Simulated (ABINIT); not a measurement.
# NbC (Niobocarbide) (Fm-3m) in ABINIT: further runs

Aim: see how the results for NbC (Niobocarbide) move with the level of theory and the settings. Levels: PBEsol, RPBE, BLYP, AM05. Tasks: equation of state.

All numbers are computed with ABINIT 10.8.3 (patched build); they aren't measurements. Logs are shortened: lines on timing, memory, paths and dates and some standing lists are left out, and cuts for length are marked. The log counts tension as positive stress, the text compression.

### Step 1. The crystal as given

The structure is cubic, space group Fm-3m (No. 225). Conventional cell: a = 4.469 Å, b = 4.469 Å, c = 4.469 Å, α = 90.00°, β = 90.00°, γ = 90.00°. Nb (site symmetry m-3m) is surrounded by 6 C at 2.23 Å. Around C (site symmetry m-3m) lie 6 Nb at 2.23 Å.

### Step 2. Equation of state, PBEsol

Input file run.abi:

```
ndtset 7
getwfk -1
scalecart1 3*0.9795861087
scalecart2 3*0.9864848297
scalecart3 3*0.9932883884
scalecart4 3*1.0000000000
scalecart5 3*1.0066227096
scalecart6 3*1.0131594038
scalecart7 3*1.0196128224

pp_dirpath "./"
pseudos "Nb.GGA_PBE-JTH.xml, C.GGA_PBE-JTH.xml"

acell 3.1601309158 3.1601309158 3.1601309158 Angstrom
rprim
     0.0000000000     0.7071067812     0.7071067812
     0.7071067812     0.0000000000     0.7071067812
     0.7071067812     0.7071067812     0.0000000000
ntypat 2
znucl 41 6
natom 2
typat 1 2
xred
     0.0000000000     0.0000000000     0.0000000000
     0.5000000000     0.5000000000     0.5000000000

ecut 625.861884 eV
pawecutdg 45.0
pawxcdev 0

kptopt 1
ngkpt 10 10 10
nshiftk 1
shiftk 0.0 0.0 0.0

ixc -116133

nband 13
occopt 3
tsmear 0.00183747

nstep 100
tolvrs 1.0e-9

iomode 3
prtwf 1
prtden 0
prteig 0
prtebands 0
```

Potentials or basis: JTH PAW PBE v2.0.

The run is started by

```bash
> abinit run.abi > log 2>&1
```

run.abo:

```text
.Version 10.8.3 of ABINIT
 DATASET    1 : space group Fm -3 m (#225); Bravais cF (face-center cubic)
================================================================================
 Values of the parameters that define the memory need for DATASET  1.
     intxc =       0    ionmov =       0      iscf =      17    lmnmax =      18
     lnmax =       6     mgfft =      27  mpssoang =       3    mqgrid =    3001
     natom =       2  nloc_mem =       2    nspden =       1   nspinor =       1
    nsppol =       1      nsym =      48    n1xccc =       1    ntypat =       2
    occopt =       3   xclevel =       2
       mpw =         763          nfft =       19683          nkpt =          47
 PAW method is used; the additional fine FFT grid is defined by:
   mgfftf=        36    nfftf =     46656
================================================================================
================================================================================
[... 71 lines left out ...]
 DATASET    7 : space group Fm -3 m (#225); Bravais cF (face-center cubic)
================================================================================
 Values of the parameters that define the memory need for DATASET  7.
     intxc =       0    ionmov =       0      iscf =      17    lmnmax =      18
     lnmax =       6     mgfft =      30  mpssoang =       3    mqgrid =    3001
     natom =       2  nloc_mem =       2    nspden =       1   nspinor =       1
    nsppol =       1      nsym =      48    n1xccc =       1    ntypat =       2
    occopt =       3   xclevel =       2
       mpw =         866          nfft =       27000          nkpt =          47
 PAW method is used; the additional fine FFT grid is defined by:
   mgfftf=        40    nfftf =     64000
================================================================================
================================================================================

--------------------------------------------------------------------------------
------------- Echo of variables that govern the present computation ------------
--------------------------------------------------------------------------------
 -outvars: echo values of preprocessed input variables --------
            acell      5.9717819529E+00  5.9717819529E+00  5.9717819529E+00 Bohr
              amu      9.29063800E+01  1.20110000E+01
             ecut      2.30000000E+01 Hartree
           getwfk          -1
              ixc     -116133
           jdtset        1    2    3    4    5    6    7
         kptrlatt       10    0    0      0   10    0      0    0   10
          kptrlen1     5.84987465E+01
          kptrlen2     5.89107230E+01
          kptrlen3     5.93170167E+01
          kptrlen4     5.97178195E+01
          kptrlen5     6.01133133E+01
          kptrlen6     6.05036704E+01
          kptrlen7     6.08890545E+01
            natom           2
            nband          13
           ndtset           7
            ngfft1         27      27      27
            ngfft2         27      27      27
            ngfft3         27      27      27
            ngfft4         27      27      27
            ngfft5         27      27      27
            ngfft6         30      30      30
            ngfft7         30      30      30
          ngfftdg1         36      36      36
          ngfftdg2         36      36      36
          ngfftdg3         36      36      36
          ngfftdg4         40      40      40
          ngfftdg5         40      40      40
          ngfftdg6         40      40      40
          ngfftdg7         40      40      40
             nkpt          47
            nstep         100
             nsym          48
           ntypat           2
           occopt           3
        pawecutdg      4.50000000E+01 Hartree
         pawxcdev           0
           prtden           0
        prtebands           0
           prteig           0
            rprim1     0.0000000000E+00  6.9267198023E-01  6.9267198023E-01
                       6.9267198023E-01  0.0000000000E+00  6.9267198023E-01
                       6.9267198023E-01  6.9267198023E-01  0.0000000000E+00
            rprim2     0.0000000000E+00  6.9755011263E-01  6.9755011263E-01
                       6.9755011263E-01  0.0000000000E+00  6.9755011263E-01
                       6.9755011263E-01  6.9755011263E-01  0.0000000000E+00
            rprim3     0.0000000000E+00  7.0236095512E-01  7.0236095512E-01
                       7.0236095512E-01  0.0000000000E+00  7.0236095512E-01
                       7.0236095512E-01  7.0236095512E-01  0.0000000000E+00
            rprim4     0.0000000000E+00  7.0710678120E-01  7.0710678120E-01
                       7.0710678120E-01  0.0000000000E+00  7.0710678120E-01
                       7.0710678120E-01  7.0710678120E-01  0.0000000000E+00
            rprim5     0.0000000000E+00  7.1178974407E-01  7.1178974407E-01
                       7.1178974407E-01  0.0000000000E+00  7.1178974407E-01
                       7.1178974407E-01  7.1178974407E-01  0.0000000000E+00
            rprim6     0.0000000000E+00  7.1641188486E-01  7.1641188486E-01
                       7.1641188486E-01  0.0000000000E+00  7.1641188486E-01
                       7.1641188486E-01  7.1641188486E-01  0.0000000000E+00
            rprim7     0.0000000000E+00  7.2097514092E-01  7.2097514092E-01
                       7.2097514092E-01  0.0000000000E+00  7.2097514092E-01
                       7.2097514092E-01  7.2097514092E-01  0.0000000000E+00
          spgroup         225
           tolvrs      1.00000000E-09
           tsmear      1.83747000E-03 Hartree
            typat      1  2
           useylm           1
           xangst1     0.0000000000E+00  0.0000000000E+00  0.0000000000E+00
                       2.1889341392E+00  2.1889341392E+00  2.1889341392E+00
           xangst2     0.0000000000E+00  0.0000000000E+00  0.0000000000E+00
                       2.2043496762E+00  2.2043496762E+00  2.2043496762E+00
           xangst3     0.0000000000E+00  0.0000000000E+00  0.0000000000E+00
                       2.2195525683E+00  2.2195525683E+00  2.2195525683E+00
           xangst4     0.0000000000E+00  0.0000000000E+00  0.0000000000E+00
                       2.2345500000E+00  2.2345500000E+00  2.2345500000E+00
           xangst5     0.0000000000E+00  0.0000000000E+00  0.0000000000E+00
                       2.2493487758E+00  2.2493487758E+00  2.2493487758E+00
           xangst6     0.0000000000E+00  0.0000000000E+00  0.0000000000E+00
                       2.2639553458E+00  2.2639553458E+00  2.2639553458E+00
           xangst7     0.0000000000E+00  0.0000000000E+00  0.0000000000E+00
                       2.2783758323E+00  2.2783758323E+00  2.2783758323E+00
            xcart1     0.0000000000E+00  0.0000000000E+00  0.0000000000E+00
                       4.1364860308E+00  4.1364860308E+00  4.1364860308E+00
            xcart2     0.0000000000E+00  0.0000000000E+00  0.0000000000E+00
                       4.1656171738E+00  4.1656171738E+00  4.1656171738E+00
            xcart3     0.0000000000E+00  0.0000000000E+00  0.0000000000E+00
                       4.1943464762E+00  4.1943464762E+00  4.1943464762E+00
            xcart4     0.0000000000E+00  0.0000000000E+00  0.0000000000E+00
                       4.2226875147E+00  4.2226875147E+00  4.2226875147E+00
            xcart5     0.0000000000E+00  0.0000000000E+00  0.0000000000E+00
                       4.2506531479E+00  4.2506531479E+00  4.2506531479E+00
            xcart6     0.0000000000E+00  0.0000000000E+00  0.0000000000E+00
                       4.2782555649E+00  4.2782555649E+00  4.2782555649E+00
            xcart7     0.0000000000E+00  0.0000000000E+00  0.0000000000E+00
                       4.3055063350E+00  4.3055063350E+00  4.3055063350E+00
             xred      0.0000000000E+00  0.0000000000E+00  0.0000000000E+00
                       5.0000000000E-01  5.0000000000E-01  5.0000000000E-01
            znucl       41.00000    6.00000

================================================================================

 chkinp: Checking input parameters for consistency, jdtset=   1.

 chkinp: Checking input parameters for consistency, jdtset=   2.
[... 36 lines left out ...]
 getcut: wavevector=  0.0000  0.0000  0.0000  ngfft=  36  36  36
         ecut(hartree)=     45.000   => boxcut(ratio)=   2.03791

--- Pseudopotential description ------------------------------------------------
- pspini: atom type   1  psp file is ./Nb.GGA_PBE-JTH.xml
 Pseudopotential format is: paw10
 basis_size (lnmax)=  6 (lmn_size= 18), orbitals=   0   0   1   1   2   2
 Spheres core radius: rc_sph= 2.22094190
 Shapefunction is BESSEL type: shapef(r,l)=aa(1,l)*jl(q(1,l)*r)+aa(2,l)*jl(q(2,l)*r)
 Radius for shape functions =  1.90969629
 Compensation charge density is not taken into account in XC energy/potential

- pspini: atom type   2  psp file is ./C.GGA_PBE-JTH.xml
 Pseudopotential format is: paw10
 basis_size (lnmax)=  4 (lmn_size=  8), orbitals=   0   0   1   1
 Spheres core radius: rc_sph= 1.50736703
 Shapefunction is SIN type: shapef(r)=[sin(pi*r/rshp)/(pi*r/rshp)]**2
 Radius for shape functions =  1.30052589
 Compensation charge density is not taken into account in XC energy/potential

   3.40575886E+02                                ecore*ucvol(ha*bohr**3)
--------------------------------------------------------------------------------

[... 1248 lines left out ...]
-Cartesian components of stress tensor (GPa)         [Pressure= -2.0211E+01 GPa]
- sigma(1 1)=  2.02107851E+01  sigma(3 2)=  0.00000000E+00
- sigma(2 2)=  2.02107851E+01  sigma(3 1)=  0.00000000E+00
- sigma(3 3)=  2.02107851E+01  sigma(2 1)=  0.00000000E+00

== END DATASET(S) ==============================================================
================================================================================

 -outvars: echo values of variables after computation  --------
            acell      5.9717819529E+00  5.9717819529E+00  5.9717819529E+00 Bohr
           etotal1    -6.3300092779E+01
           etotal2    -6.3301440250E+01
           etotal3    -6.3302020396E+01
           etotal4    -6.3301905117E+01
           etotal5    -6.3301176880E+01
           etotal6    -6.3299887388E+01
           etotal7    -6.3298098448E+01
            fcart1    -0.0000000000E+00 -0.0000000000E+00 -0.0000000000E+00
                      -0.0000000000E+00 -0.0000000000E+00 -0.0000000000E+00
            fcart2    -0.0000000000E+00 -0.0000000000E+00 -0.0000000000E+00
                      -0.0000000000E+00 -0.0000000000E+00 -0.0000000000E+00
            fcart3    -0.0000000000E+00 -0.0000000000E+00 -0.0000000000E+00
                      -0.0000000000E+00 -0.0000000000E+00 -0.0000000000E+00
            fcart4    -0.0000000000E+00 -0.0000000000E+00 -0.0000000000E+00
                      -0.0000000000E+00 -0.0000000000E+00 -0.0000000000E+00
            fcart5    -0.0000000000E+00 -0.0000000000E+00 -0.0000000000E+00
                      -0.0000000000E+00 -0.0000000000E+00 -0.0000000000E+00
[... 38 lines left out ...]
                       0.0000000000E+00  0.0000000000E+00  0.0000000000E+00
           xangst1     0.0000000000E+00  0.0000000000E+00  0.0000000000E+00
                       2.1889341392E+00  2.1889341392E+00  2.1889341392E+00
           xangst2     0.0000000000E+00  0.0000000000E+00  0.0000000000E+00
                       2.2043496762E+00  2.2043496762E+00  2.2043496762E+00
           xangst3     0.0000000000E+00  0.0000000000E+00  0.0000000000E+00
                       2.2195525683E+00  2.2195525683E+00  2.2195525683E+00
           xangst4     0.0000000000E+00  0.0000000000E+00  0.0000000000E+00
                       2.2345500000E+00  2.2345500000E+00  2.2345500000E+00
           xangst5     0.0000000000E+00  0.0000000000E+00  0.0000000000E+00
                       2.2493487758E+00  2.2493487758E+00  2.2493487758E+00
           xangst6     0.0000000000E+00  0.0000000000E+00  0.0000000000E+00
                       2.2639553458E+00  2.2639553458E+00  2.2639553458E+00
           xangst7     0.0000000000E+00  0.0000000000E+00  0.0000000000E+00
                       2.2783758323E+00  2.2783758323E+00  2.2783758323E+00
             xred      0.0000000000E+00  0.0000000000E+00  0.0000000000E+00
                       5.0000000000E-01  5.0000000000E-01  5.0000000000E-01
 Calculation completed.
```

Run time: 1.8 min. Hardware: 1 thread of Arm Neoverse V2, shared host; peak memory 0.15 GiB.

Results:

* Equilibrium volume: 11.01 Å³/atom
* Bulk modulus: 321 GPa
* Pressure derivative of the bulk modulus: 4.3

Energy against volume, from the lowest point:
```tsv
volume (Å³/atom)	energy (meV/atom)
10.488	26.23
10.711	7.89
10.934	0.00
11.158	1.57
11.381	11.48
11.604	29.02
11.827	53.36
```

Caveat: pressures at fixed basis lie under the slope of the energies; the PAW data sets were made with another functional, which shifts forces and pressure a little.

### Step 3. Equation of state, RPBE

run.abi, as its differences from that of step 2:

```diff
@@ -35,3 +35,3 @@
 
-ixc -116133
+ixc 15
```

Potentials or basis: JTH PAW PBE v2.0.

The run is started by

```bash
> abinit run.abi > log 2>&1
```

It took 92 s on 1 thread of Arm Neoverse V2, shared host; peak memory 0.15 GiB.

The run converged. Its results:

- Equilibrium volume: 11.40 Å³/atom
- Bulk modulus: 288 GPa
- Pressure derivative of the bulk modulus: 4.5

Energy against volume, from the lowest point:
| volume (Å³/atom) | energy (meV/atom) |
| --- | --- |
| 10.488 | 77.07 |
| 10.711 | 42.44 |
| 10.934 | 18.72 |
| 11.158 | 4.96 |
| 11.381 | 0.00 |
| 11.604 | 3.00 |
| 11.827 | 13.16 |

Caveat: pressures at fixed basis lie under the slope of the energies; the PAW data sets were made with another functional, which shifts forces and pressure a little. Zero-point motion and thermal expansion aren't in these numbers.

### Step 4. Equation of state, BLYP

run.abi, as its differences from that of step 3:

```diff
@@ -35,3 +35,3 @@
 
-ixc 15
+ixc -106131
```

The run is started by

```bash
> abinit run.abi > log 2>&1
```

Run time: 1.7 min. Hardware: 1 thread of Arm Neoverse V2, shared host; peak memory 0.15 GiB.

It converged, with:

```yaml
Equilibrium_volume: 11.68 Å³/atom
Bulk_modulus: 272 GPa
Pressure_derivative_of_the_bulk_modulus: "4.4 (rough: it moves with the points fitted)"
```

Energy against volume, from the lowest point:
| volume (Å³/atom) | energy (meV/atom) |
| --- | --- |
| 10.488 | 124.04 |
| 10.711 | 78.71 |
| 10.934 | 44.62 |
| 11.158 | 20.74 |
| 11.381 | 6.24 |
| 11.604 | 0.00 |
| 11.827 | 1.16 |

Caveat: pressures at fixed basis lie under the slope of the energies; the PAW data sets were made with another functional, which shifts forces and pressure a little.

### Step 5. Equation of state, AM05

run.abi, as its differences from that of step 4:

```diff
@@ -35,3 +35,3 @@
 
-ixc -106131
+ixc -120135
```

The run is started by

```bash
> abinit run.abi > log 2>&1
```

Wall time 1.8 min (1 thread of Arm Neoverse V2, shared host); peak memory 0.15 GiB.

It converged, with:

```
Equilibrium volume                      : 10.95 Å³/atom
Bulk modulus                            : 323 GPa
Pressure derivative of the bulk modulus : 4.3
```

Energy against volume, from the lowest point:
```
volume (Å³/atom)  energy (meV/atom)
          10.488              21.36
          10.711               5.52
          10.934               0.00
          11.158               3.78
          11.381              15.80
          11.604              35.33
          11.827              61.55
```

Caveat: pressures at fixed basis lie under the slope of the energies; the PAW data sets were made with another functional, which shifts forces and pressure a little.

### Step 6. The runs side by side

| level | V0 of scaled cells (Å³/atom) | B0 (GPa) |
| --- | --- | --- |
| PBEsol | 11.01 | 321 |
| RPBE | 11.40 | 288 |
| BLYP | 11.68 | 272 |
| AM05 | 10.95 | 323 |

Alike in all rows: task equation of state; potentials or basis JTH PAW PBE v2.0; no spin polarisation; cell as given; k mesh 10 × 10 × 10; cutoff (eV) 626; smearing fermi-dirac 0.05 eV.

Caveats: pressures at fixed basis lie under the slope of the energies; the PAW data sets were made with another functional, which shifts forces and pressure a little.

Absolute energies hang on the potentials; compare differences alone.
